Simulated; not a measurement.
# TiPbO$_{3}$: relaxation

Input:

```yaml
crystal:
  lattice:
    - [3.90465135, 0.0, 3.96969098]
    - [0.0, 3.90465135, 0.0]
    - [3.90465135, 0.0, -3.96969098]
  atoms:
    - { symbol: Pb, position: [0.0, 0.0, 0.0] }
    - { symbol: Pb, position: [0.5, 0.0, 0.5] }
    - { symbol: Ti, position: [0.0115, 0.5, 0.4885] }
    - { symbol: Ti, position: [0.5115, 0.5, 0.9885] }
    - { symbol: O, position: [0.2805, 0.5, 0.2195] }
    - { symbol: O, position: [0.7805, 0.5, 0.7195] }
    - { symbol: O, position: [0.0315, 0.0, 0.4685] }
    - { symbol: O, position: [0.5315, 0.0, 0.9685] }
    - { symbol: O, position: [0.2815, 0.5, 0.7185] }
    - { symbol: O, position: [0.7815, 0.5, 0.2185] }
kpoints:
  mp_grid: { grid: [3, 5, 3], shift: [0, 0, 0] }
magnetization:
  spin_polarized: true
scf:
  occupations: { method: cold, width: 0.0262 }
  lower_state_search: "off"
hamiltonian:
  pseudopotentials: { kind: paw }
  xc: r2scan
basis:
  ecutwfc: 500
  fft_grid_basis: typed
relax:
  max_steps: 40
  cell: { p_target: 0.0 }
  f_tol: 0.03
output:
  forces: true
  stress: true
  eigenvalues: true
  populations: true
  elf: true
  write_potential: true
  volumetric_format: npy
  dos:
    e_range: [-12, 8]
    de: 0.05
    projected: { site_lists: { O: [O], Pb: [Pb], Ti: [Ti] } }
  write_density: true
  bader: false
checkpoint:
  read: saved_state
```

The command:

```bash
dft run input.yaml --threads 2 --pin off --max-ram 4096MiB --backend cpu --events-out ev --progress --plain --runs-dir out
```

Origin of the cell: a database entry, scaled a little.

The saved state is a converged single point of the same cell.

Steps («new basis» is an SCF on plane waves selected anew at the same cell):

```csv
step,ΔF (meV/atom),max force component (eV/Å),P (GPa),volume (Å³),SCF iterations,step was
1,0.0,0.286,3.42,121.05,7,accepted
2,-4.2,0.423,0.09,123.30,7,accepted
3,-6.1,0.696,-0.39,124.34,8,accepted
4,-8.0,0.664,-0.77,124.66,6,accepted
5,-11.8,0.517,-0.75,125.63,7,accepted
6,-17.0,0.199,-0.08,128.02,8,accepted
7,-18.1,0.155,-0.29,128.94,6,accepted
8,-18.9,0.019,0.34,129.45,7,accepted
9,-19.1,0.178,-0.24,132.48,7,accepted
10,-19.2,0.155,-0.12,131.46,6,accepted
11,-19.4,0.012,0.11,131.17,6,accepted
12,-19.4,0.004,-0.01,131.40,6,accepted
13,-19.4,0.009,0.04,131.52,9,accepted
14,-20.3,0.009,0.12,131.52,8,new basis
15,-20.4,0.010,0.08,132.00,6,accepted
16,-20.3,0.020,-0.12,132.53,7,accepted
17,-20.4,0.011,0.04,132.41,6,accepted
18,-20.4,0.011,0.03,132.41,7,new basis
```

Step 1, with forces in eV/Å:

```xyz
10
Lattice="3.905 0.000 3.970 0.000 3.905 0.000 3.905 0.000 -3.970" Properties=species:S:1:pos:R:3:forces:R:3 pbc="T T T" step=1
Pb    0.000    0.000    0.000    0.000    0.000   -0.072
Pb    3.905    0.000    0.000    0.000    0.000   -0.072
Ti    1.952    1.952   -1.894    0.000    0.000   -0.286
Ti    5.857    1.952   -1.894    0.000    0.000   -0.286
O     1.952    1.952    0.242    0.000    0.000   -0.069
O     5.857    1.952    0.242    0.000    0.000   -0.069
O     1.952    0.000   -1.735    0.000    0.000    0.210
O     5.857    0.000   -1.735    0.000    0.000    0.210
O     3.905    1.952   -1.735    0.000    0.000    0.216
O     3.905    1.952    2.235    0.000    0.000    0.216
```

Step 2, with forces in eV/Å:

```xyz
10
Lattice="3.926 0.000 4.000 0.000 3.927 0.000 3.926 0.000 -4.000" Properties=species:S:1:pos:R:3:forces:R:3 pbc="T T T" step=2
Pb    0.000    0.000   -0.024    0.000    0.000   -0.101
Pb    3.926    0.000   -0.024    0.000    0.000   -0.101
Ti    1.963    1.963   -1.914    0.000    0.000   -0.423
Ti    5.888    1.963   -1.914    0.000    0.000   -0.423
O     1.963    1.963    0.244    0.000    0.000    0.230
O     5.888    1.963    0.244    0.000    0.000    0.230
O     1.963    0.000   -1.733    0.000    0.000    0.146
O     5.888    0.000   -1.733    0.000    0.000    0.146
O     3.926    1.963   -1.732    0.000    0.000    0.148
O     3.926    1.963    2.267    0.000    0.000    0.148
```

Step 3, with forces in eV/Å:

```xyz
10
Lattice="3.931 0.000 4.021 0.000 3.933 0.000 3.931 0.000 -4.021" Properties=species:S:1:pos:R:3:forces:R:3 pbc="T T T" step=3
Pb    0.000    0.000   -0.093    0.000    0.000    0.121
Pb    3.931    0.000   -0.093    0.000    0.000    0.121
Ti    1.965    1.967   -1.926    0.000    0.000   -0.696
Ti    5.896    1.967   -1.926    0.000    0.000   -0.696
O     1.965    1.967    0.254    0.000    0.000    0.514
O     5.896    1.967    0.254    0.000    0.000    0.514
O     1.965    0.000   -1.712    0.000    0.000    0.032
O     5.896    0.000   -1.712    0.000    0.000    0.032
O     3.931    1.967   -1.710    0.000    0.000    0.030
O     3.931    1.967    2.311    0.000    0.000    0.030
```

Step 5, with forces in eV/Å:

```xyz
10
Lattice="3.921 0.000 4.082 0.000 3.925 0.000 3.921 0.000 -4.082" Properties=species:S:1:pos:R:3:forces:R:3 pbc="T T T" step=5
Pb    0.000    0.000   -0.113    0.000    0.000   -0.074
Pb    3.921    0.000   -0.113    0.000    0.000   -0.074
Ti    1.960    1.962   -2.011    0.000    0.000   -0.190
Ti    5.881    1.962   -2.011    0.000    0.000   -0.190
O     1.960    1.962    0.272    0.000    0.000    0.517
O     5.881    1.962    0.272    0.000    0.000    0.517
O     1.960    0.000   -1.708    0.000    0.000   -0.125
O     5.881    0.000   -1.708    0.000    0.000   -0.125
O     3.921    1.962   -1.705    0.000    0.000   -0.128
O     3.921    1.962    2.377    0.000    0.000   -0.128
```

Step 6, with forces in eV/Å:

```xyz
10
Lattice="3.897 0.000 4.211 0.000 3.901 0.000 3.897 0.000 -4.211" Properties=species:S:1:pos:R:3:forces:R:3 pbc="T T T" step=6
Pb    0.000    0.000   -0.192    0.000    0.000    0.114
Pb    3.897    0.000   -0.192    0.000    0.000    0.114
Ti    1.949    1.950   -2.101    0.000    0.000   -0.199
Ti    5.846    1.950   -2.101    0.000    0.000   -0.199
O     1.949    1.950    0.345    0.000    0.000    0.181
O     5.846    1.950    0.345    0.000    0.000    0.181
O     1.949    0.000   -1.742    0.000    0.000   -0.048
O     5.846    0.000   -1.742    0.000    0.000   -0.048
O     3.897    1.950   -1.741    0.000    0.000   -0.048
O     3.897    1.950    2.470    0.000    0.000   -0.048
```

Step 7, with forces in eV/Å:

```xyz
10
Lattice="3.887 0.000 4.263 0.000 3.890 0.000 3.887 0.000 -4.263" Properties=species:S:1:pos:R:3:forces:R:3 pbc="T T T" step=7
Pb    0.000    0.000   -0.203    0.000    0.000    0.052
Pb    3.887    0.000   -0.203    0.000    0.000    0.052
Ti    1.944    1.945   -2.139    0.000    0.000   -0.155
Ti    5.831    1.945   -2.139    0.000    0.000   -0.155
O     1.944    1.945    0.365    0.000    0.000    0.130
O     5.831    1.945    0.365    0.000    0.000    0.130
O     1.944    0.000   -1.762    0.000    0.000   -0.014
O     5.831    0.000   -1.762    0.000    0.000   -0.014
O     3.887    1.945   -1.761    0.000    0.000   -0.014
O     3.887    1.945    2.502    0.000    0.000   -0.014
```

Step 8, with forces in eV/Å:

```xyz
10
Lattice="3.868 0.000 4.323 0.000 3.871 0.000 3.868 0.000 -4.323" Properties=species:S:1:pos:R:3:forces:R:3 pbc="T T T" step=8
Pb    0.000    0.000   -0.216    0.000    0.000    0.011
Pb    3.868    0.000   -0.216    0.000    0.000    0.011
Ti    1.934    1.935   -2.185    0.000    0.000   -0.019
Ti    5.802    1.935   -2.185    0.000    0.000   -0.019
O     1.934    1.935    0.388    0.000    0.000    0.003
O     5.802    1.935    0.388    0.000    0.000    0.003
O     1.934    0.000   -1.782    0.000    0.000    0.002
O     5.802    0.000   -1.782    0.000    0.000    0.002
O     3.868    1.935   -1.781    0.000    0.000    0.003
O     3.868    1.935    2.542    0.000    0.000    0.003
```

Step 9, with forces in eV/Å:

```xyz
10
Lattice="3.847 0.000 4.474 0.000 3.848 0.000 3.847 0.000 -4.474" Properties=species:S:1:pos:R:3:forces:R:3 pbc="T T T" step=9
Pb    0.000    0.000   -0.269    0.000    0.000   -0.028
Pb    3.847    0.000   -0.269    0.000    0.000   -0.028
Ti    1.924    1.924   -2.293    0.000    0.000    0.178
Ti    5.771    1.924   -2.293    0.000    0.000    0.178
O     1.924    1.924    0.445    0.000    0.000   -0.077
O     5.771    1.924    0.445    0.000    0.000   -0.077
O     1.924    0.000   -1.828    0.000    0.000   -0.036
O     5.771    0.000   -1.828    0.000    0.000   -0.036
O     3.847    1.924   -1.827    0.000    0.000   -0.037
O     3.847    1.924    2.647    0.000    0.000   -0.037
```

Step 10, with forces in eV/Å:

```xyz
10
Lattice="3.849 0.000 4.436 0.000 3.850 0.000 3.849 0.000 -4.436" Properties=species:S:1:pos:R:3:forces:R:3 pbc="T T T" step=10
Pb    0.000    0.000   -0.249    0.000    0.000   -0.006
Pb    3.849    0.000   -0.249    0.000    0.000   -0.006
Ti    1.924    1.925   -2.258    0.000    0.000   -0.155
Ti    5.773    1.925   -2.258    0.000    0.000   -0.155
O     1.924    1.925    0.429    0.000    0.000    0.071
O     5.773    1.925    0.429    0.000    0.000    0.071
O     1.924    0.000   -1.823    0.000    0.000    0.045
O     5.773    0.000   -1.823    0.000    0.000    0.045
O     3.849    1.925   -1.822    0.000    0.000    0.044
O     3.849    1.925    2.614    0.000    0.000    0.044
```

Step 14, with forces in eV/Å:

```xyz
10
Lattice="3.850 0.000 4.435 0.000 3.851 0.000 3.850 0.000 -4.435" Properties=species:S:1:pos:R:3:forces:R:3 pbc="T T T" step=14
Pb    0.000    0.000   -0.255    0.000    0.000    0.009
Pb    3.850    0.000   -0.255    0.000    0.000    0.009
Ti    1.925    1.926   -2.261    0.000    0.000   -0.007
Ti    5.776    1.926   -2.261    0.000    0.000   -0.007
O     1.925    1.926    0.430    0.000    0.000   -0.005
O     5.776    1.926    0.430    0.000    0.000   -0.005
O     1.925    0.000   -1.817    0.000    0.000    0.001
O     5.776    0.000   -1.817    0.000    0.000    0.001
O     3.850    1.926   -1.817    0.000    0.000    0.001
O     3.850    1.926    2.618    0.000    0.000    0.001
```

Step 16, with forces in eV/Å:

```xyz
10
Lattice="3.843 0.000 4.485 0.000 3.844 0.000 3.843 0.000 -4.485" Properties=species:S:1:pos:R:3:forces:R:3 pbc="T T T" step=16
Pb    0.000    0.000   -0.272    0.000    0.000    0.009
Pb    3.843    0.000   -0.272    0.000    0.000    0.009
Ti    1.922    1.922   -2.296    0.000    0.000   -0.010
Ti    5.765    1.922   -2.296    0.000    0.000   -0.010
O     1.922    1.922    0.448    0.000    0.000    0.020
O     5.765    1.922    0.448    0.000    0.000    0.020
O     1.922    0.000   -1.834    0.000    0.000   -0.009
O     5.765    0.000   -1.834    0.000    0.000   -0.009
O     3.843    1.922   -1.833    0.000    0.000   -0.009
O     3.843    1.922    2.652    0.000    0.000   -0.009
```

Step 18, with forces in eV/Å:

```xyz
10
Lattice="3.841 0.000 4.486 0.000 3.842 0.000 3.841 0.000 -4.486" Properties=species:S:1:pos:R:3:forces:R:3 pbc="T T T" step=18
Pb    0.000    0.000   -0.270    0.000    0.000   -0.003
Pb    3.841    0.000   -0.270    0.000    0.000   -0.003
Ti    1.921    1.921   -2.296    0.000    0.000    0.009
Ti    5.762    1.921   -2.296    0.000    0.000    0.009
O     1.921    1.921    0.449    0.000    0.000   -0.011
O     5.762    1.921    0.449    0.000    0.000   -0.011
O     1.921    0.000   -1.835    0.000    0.000    0.002
O     5.762    0.000   -1.835    0.000    0.000    0.002
O     3.841    1.921   -1.834    0.000    0.000    0.002
O     3.841    1.921    2.651    0.000    0.000    0.002
```

```
Free energy lowered by                                                                 : 20.4 meV/atom
Volume change                                                                          : 9.39 %
Final pressure                                                                         : 0.03 GPa
Relaxation steps listed                                                                : 18
Formation energy (elements under the same functional, gases as molecules, uncorrected) : -2.548 eV/atom
Gap on the mesh                                                                        : 2.34 eV
```

Caveats: no spin-orbit coupling, though heavy elements are present; spin is on but no moment was typed; the relaxation held the start's symmetry, so the end may be a saddle point.

The run took 4.8 min on 2 threads of Arm Neoverse V1, with other jobs on the host, peak memory 0.71 GiB, from a saved density.
